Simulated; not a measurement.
SbAs:

```xyz
2
Lattice="2.0327 1.1736 3.7166 -2.0327 1.1736 3.7166 0.0000 -2.3472 3.7166" Properties=species:S:1:pos:R:3 pbc="T T T"
Sb    0.0000    0.0000    8.5954
As    0.0000    0.0000    2.5544
```

The cell is a database's computed one.

Base run:

```yaml
Program: an electronic-structure code
Functional: PBE
Potentials_or_basis: built-in PAW
Cutoff: "420 eV (not typed: the program's choice for these potentials)"
k_mesh: 8 × 8 × 8
Occupations: fermi-dirac, width 0.05 eV
Spin: no spin polarisation
```

Its results: band gap on the k mesh none (metal or under the smearing width); pressure 1.1 GPa.

Problem. After a change of settings the same cell gave: band gap on the k mesh none (metal or under the smearing width); pressure -3.0 GPa. Which change was it?
A. k mesh from 8 × 8 × 8 to 6 × 6 × 6; spin from no spin polarisation to spin-orbit coupling, no magnetisation; potential files from those of the base run to others of the same set
B. functional from PBE to PBEsol
C. occupations from fermi-dirac, width 0.05 eV to gaussian, width 0.011 eV
D. functional from PBE to LDA

Solution. D.

LDA binds more tightly than PBE, so the same cell stands under less pressure.

Caveats: spin-orbit coupling is left out, which moves the levels of the heavy elements; the PAW data sets come from PBE, with cores solved anew for the run's functional, which leaves a small shift of forces and pressure (some runs).

Wall times with 2 atoms in the input: PBE single point, 4.8 s; PBE band structure, 7.7 s; PBEsol band structure, 10 s; LDA band structure, 10 s; PBE band structure with spin-orbit coupling, 21 s. They ran on 2 threads of Intel Xeon Platinum 8259CL (Skylake/Cascade Lake). This isn't a like-for-like benchmark. The hosts were shared, so the times are rough. The program was a development build.
